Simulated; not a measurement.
(100) slab cut from the bulk of TaRu, 15 Å of vacuum:

```
CELL_PARAMETERS angstrom
3.17367 0.00000 0.00000
0.00000 3.17367 0.00000
0.00000 0.00000 26.10783
ATOMIC_POSITIONS crystal
Ta 0.50000 0.50000 0.28727
Ru 0.00000 0.00000 0.34805
Ta 0.50000 0.50000 0.40883
Ru 0.00000 0.00000 0.46961
Ta 0.50000 0.50000 0.53039
Ru 0.00000 0.00000 0.59117
Ta 0.50000 0.50000 0.65195
Ru 0.00000 0.00000 0.71273
```

All numbers below come from an electronic-structure code, DFT PBE, scalar-relativistic, plane waves, PAW. Plane waves to 420 eV, a k mesh through Γ of 11×11×1 on the computed 8-atom cell and Gaussian smearing (0.10 eV); no spin polarisation. The cell repeats along c with a dipole correction in the vacuum.

This base run converges in 11 iterations with a largest force of 2.807 eV/Å and a work function of 4.23 eV on the top face.

Settings are then changed, some of them on purpose to poor values; changes count from the base run, and γ keeps the base's bulk energy.

(1) What happens with functional LDA?

(2) What happens with k mesh 11×11×3?

(3) What happens with occupations methfessel-paxton 0.2 eV?

(4) What happens with occupations gaussian 1.5 eV?

(5) What happens with isolated along c?

Spin-orbit coupling is left out, which matters for the bands of heavy elements.

Results:

(1) It converges in 12 iterations; Δφ top (eV) +0.38, largest force (eV/Å) 3.406.

(2) It converges in 11 iterations; ΔE at zero smearing (meV/atom) 0.0, Δγ (J/m²) 0.000, Δφ top (eV) 0.00, largest force (eV/Å) 2.807.

(3) It converges in 12 iterations; ΔE at zero smearing (meV/atom) 0.0, Δγ (J/m²) 0.000, Δφ top (eV) -0.01, largest force (eV/Å) 2.791.

(4) It converges in 9 iterations; ΔE at zero smearing (meV/atom) -29.1, Δγ (J/m²) -0.185, Δφ top (eV) +0.34, largest force (eV/Å) 1.571.

(5) It converges in 11 iterations; ΔE at zero smearing (meV/atom) 0.0, Δγ (J/m²) 0.000, Δφ top (eV) 0.00, largest force (eV/Å) 2.807.

Run times: 10 timed runs behind this (inputs of 2 to 8 atoms) took 9.1 s to 4.1 min of wall time each (median 26 s), on 2 threads of Arm Neoverse V2. For example: PBE cell relaxation (2 atoms), 9.1 s; PBE single point (7 runs, 8 atoms), 15 s to 4.1 min each; LDA single point (8 atoms), 26 s. Launch command: `dft run input.yaml --threads 2 --pin off --max-ram 5120MiB --backend cpu --events-out ev --progress --plain --runs-dir out`. This isn't a like-for-like benchmark. The hosts were shared, so the times are rough. The program was a development build.
